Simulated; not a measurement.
## Ca9Mn2N8, one structure, two calculations

Cell: a Materials Project structure (computed, not necessarily an observed phase), atoms as given.

```yaml
crystal:
  lattice:
    - [9.30719, -2.45366, 0.00000]
    - [9.30719, 2.45366, 0.00000]
    - [-2.90477, 0.00000, 7.31478]
  atoms:
    - { symbol: Ca, position: [0.50000, 0.50000, 0.50000] }
    - { symbol: Ca, position: [0.03756, 0.03756, 0.23709] }
    - { symbol: Ca, position: [0.96244, 0.96244, 0.76291] }
    - { symbol: Ca, position: [0.32727, 0.32727, 0.55192] }
    - { symbol: Ca, position: [0.67273, 0.67273, 0.44808] }
    - { symbol: Ca, position: [0.41307, 0.41307, 0.01357] }
    - { symbol: Ca, position: [0.58693, 0.58693, 0.98643] }
    - { symbol: Ca, position: [0.19390, 0.19390, 0.82003] }
    - { symbol: Ca, position: [0.80610, 0.80610, 0.17997] }
    - { symbol: Mn, position: [0.19292, 0.19292, 0.20002] }
    - { symbol: Mn, position: [0.80708, 0.80708, 0.79998] }
    - { symbol: N, position: [0.10916, 0.10916, 0.00223] }
    - { symbol: N, position: [0.89084, 0.89084, 0.99777] }
    - { symbol: N, position: [0.18252, 0.18252, 0.40630] }
    - { symbol: N, position: [0.81748, 0.81748, 0.59370] }
    - { symbol: N, position: [0.28432, 0.28432, 0.18853] }
    - { symbol: N, position: [0.71568, 0.71568, 0.81147] }
    - { symbol: N, position: [0.46358, 0.46358, 0.75179] }
    - { symbol: N, position: [0.53642, 0.53642, 0.24821] }
```

Atoms are numbered from 1 in the order listed; like atoms form one site, named after its first atom.

First run. All values are calculated (DFT, PBE, plane waves and PAW, scalar-relativistic, collinear spin, 420 eV cutoff, Γ-centred 7×7×5 k-points, Fermi–Dirac smearing 0.05 eV), not measured. Start moments as typed (μB): 4 on each Mn, none on the rest.

```tsv
site	atom	V_zz (10²¹ V/m²)	η	m (μB)
Ca1	1	-14.47	0.19	0.00
Ca2	2	-6.38	0.66	0.00
Ca4	4	5.18	0.89	0.01
Ca6	6	2.88	0.41	0.01
Ca8	8	3.73	0.80	0.01
Mn	10	-2.91	0.80	0.89
N12	12	-0.89	0.88	0.02
N14	14	1.95	0.31	-0.01
N16	16	-1.44	0.67	0.01
N18	18	-0.30	0.76	0.00
```

Second run. The same atoms and settings, except that the functional is r2SCAN and the cutoff is 500 eV.

**Question.** What does the second run give?

**Answer.** 

```csv
site,atom,V_zz,η,change of V_zz,m (μB)
Ca1,1,-15.15,0.18,-0.68,0.00
Ca2,2,-6.49,0.69,-0.11,0.00
Ca4,4,5.43,0.85,+0.25,0.01
Ca6,6,3.13,0.67,+0.25,0.01
Ca8,8,4.11,0.87,+0.38,0.01
Mn,10,-3.61,0.07,-0.70,1.10
N12,12,0.42,0.70,–,0.01
N14,14,1.97,0.42,+0.02,-0.07
N16,16,-1.09,0.27,+0.35,-0.02
N18,18,0.31,0.76,–,-0.01
```

The largest change of V_zz along a kept axis is on Mn, from -2.91 to -3.61. In per cent, |V_zz| changes by +2 to +10 on Ca, +24 on Mn (all sites that start above 2). Where |V_zz| stays above 0.1 and the axes keep their order, η moves most on Mn, from 0.80 to 0.07. On N12, N18 the largest principal value lies along another axis in the second run, so the two V_zz can't be compared directly. The absolute magnetisation of the cell goes from 3.0 to 3.6 μB.

With no gap above 0.1 eV, as in a metal, the gradients converge slowly in k; expect changes of a tenth or more on a denser mesh. Semilocal functionals can leave a metal where correlation in the d or f shell opens a gap in the real compound, and that would change the values at and beside Mn. The run lost most of its start moments on Mn; a state with other moments may lie lower. All moments are parallel here, as the start or the cell imposes; many such compounds order antiparallel, where fields and spin densities carried over to other atoms largely cancel. The magnetic order is the one that the run reached from its start moments, not necessarily the measured one.
For the second run: The largest force is 0.4 eV/Å, so the atoms aren't at the calculated equilibrium and relaxing them would move these values. The program didn't check the stability of this electronic state in full, so a lower one may lie near.

Time and hardware: of two timed runs behind this (inputs of 19 atoms), the shorter took 19 min of wall time and the longer 34 min, on 2 threads of Intel Xeon at 2.5 GHz (Skylake/Cascade Lake). Launch command: `dft run input.yaml --threads 2 --pin off --max-ram 5120MiB --backend cpu --events-out ev --progress --plain --runs-dir out`. The hosts were shared, so the times are rough. The program was a development build.
